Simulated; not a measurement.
## MnAu: the effect of functional

Crystal: MnAu.

```
Au Mn
1.0
     3.20984    0.00000    0.00000
     0.00000    3.20984    0.00000
     0.00000    0.00000    3.33178
Au Mn
1 1
Direct
  0.00000 0.00000 0.00000
  0.50000 0.50000 0.50000
```

The cell comes from a database or a generator and needn't be the stable form of this composition.

The cell isn't the ideal one: volume scaled by 1.02.

Alike in all runs:

* Program: an electronic-structure code
* Task: single point
* Potentials or basis: built-in PAW
* k mesh: 8 × 8 × 8
* Occupations: fermi-dirac, width 0.05 eV
* Spin: collinear spin, ferromagnetic start
* Starting moments: [0.0, 4.0] μB

| functional | cutoff | pressure (GPa) | moment (μB) |
| --- | --- | --- | --- |
| LDA | 420 eV (not typed: the program's choice for these potentials) | ? | ? |
| PBEsol | 420 eV (not typed: the program's choice for these potentials) | -9.5 | 4.16 |
| r2SCAN | 500 eV (not typed: the program's choice for these potentials) | -3.9 | 4.36 |

What does the run with functional LDA give?

Pressure -14.5 GPa; moment 4.08 μB.

Caveats: the PAW data sets come from PBE, with cores solved anew for the run's functional, which leaves a small shift of forces and pressure; the magnetic or orbital state may not be the lowest (some runs).

Wall-clock times with 2 atoms in the input: LDA single point, 15 s; PBEsol single point, 16 s; r2SCAN single point, 36 s. They ran on 2 threads of Intel Xeon at 2.5 GHz (Skylake/Cascade Lake). This isn't a like-for-like benchmark. The hosts were shared, and the program was a development build.
